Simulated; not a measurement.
Bi2SO2:

```
CELL_PARAMETERS angstrom
3.87730 0.00000 0.00000
0.00000 11.96369 0.00000
0.00000 0.00000 3.84260
ATOMIC_POSITIONS crystal
Bi 0.08066 0.35612 0.00000
Bi 0.91934 0.64388 0.00000
Bi 0.58066 0.14388 0.50000
Bi 0.41934 0.85612 0.50000
S 0.50000 0.50000 0.50000
S 0.00000 0.00000 0.00000
O 0.05900 0.24911 0.50000
O 0.94100 0.75089 0.50000
O 0.55900 0.25089 0.00000
O 0.44100 0.74911 0.00000
```

The cell comes from a database or a generator and needn't be the stable form of this composition.

| Quantity | Value |
| --- | --- |
| Program | unnamed code |
| Task | relaxation of cell and atoms |
| Functional | LDA |
| Potentials or basis | built-in PAW |
| Cutoff | 420 eV (not typed: the program's choice for these potentials) |
| k mesh | 7 × 3 × 7 |
| Occupations | fermi-dirac, width 0.05 eV |
| Spin | no spin polarisation |

At the start: volume 17.82 Å³/atom.

Q: Where does the relaxation end?

A: It ends after 13 steps and the volume is 16.92 Å³/atom (-5.1 %); space group I4/mmm (No. 139, to 0.05 Å).

The path:
| step | energy change (eV) | largest force (eV/Å) | volume (Å³) |
| --- | --- | --- | --- |
| 1 | 0.0000 | 0.1043 | 178.25 |
| 2 | -0.1034 | 0.2085 | 171.30 |
| 3 | -0.1111 | 0.0961 | 170.30 |
| 4 | -0.1209 | 0.0505 | 170.22 |
| 5 | -0.1257 | 0.0295 | 169.77 |
| 6 | -0.1285 | 0.0157 | 169.47 |
| 7 | -0.1292 | 0.0169 | 169.51 |
| 8 | -0.1291 | 0.0276 | 169.60 |
| 9 | -0.1294 | 0.0090 | 169.52 |
| 10 | -0.1295 | 0.0015 | 169.47 |
| 11 | -0.1112 | 0.0015 | 169.47 |
| 12 | -0.1119 | 0.0013 | 169.24 |
| 13 | -0.1113 | 0.0013 | 169.24 |

Final structure:
```cif
data_structure
_symmetry_space_group_name_H-M 'P 1'
_symmetry_Int_Tables_number 1
_cell_length_a 3.7880
_cell_length_b 11.7966
_cell_length_c 3.7873
_cell_angle_alpha 90.000
_cell_angle_beta 90.000
_cell_angle_gamma 90.000
_cell_volume 169.24
loop_
_atom_site_label
_atom_site_type_symbol
_atom_site_fract_x
_atom_site_fract_y
_atom_site_fract_z
_atom_site_occupancy
Bi1 Bi 0.99897 0.35803 0.00000 1
Bi2 Bi 0.00103 0.64197 0.00000 1
Bi3 Bi 0.49897 0.14197 0.50000 1
Bi4 Bi 0.50103 0.85803 0.50000 1
S1 S 0.50000 0.50000 0.50000 1
S2 S 0.00000 0.00000 0.00000 1
O1 O 0.99920 0.24998 0.50000 1
O2 O 0.00080 0.75002 0.50000 1
O3 O 0.49920 0.25002 0.00000 1
O4 O 0.50080 0.74998 0.00000 1
```

Caveat: the plane-wave basis is chosen anew once the cell has moved, so the energies of steps on either side of that aren't comparable; the pressure holds a Pulay correction of +0.4 GPa for the finite cutoff; the PAW data sets come from PBE, with cores solved anew for the run's functional, which leaves a small shift of forces and pressure.

The LDA cell relaxation behind this (10 atoms in its input) needed 2 min of wall time on 4 threads of AMD EPYC 7R43 (Zen 3), with a peak memory of 0.76 GiB. Command: `dft run input.yaml --threads 4 --pin off --max-ram 11264MiB --backend cpu --events-out ev --progress --plain --runs-dir out`. The host was shared with other jobs. The program was a development build.
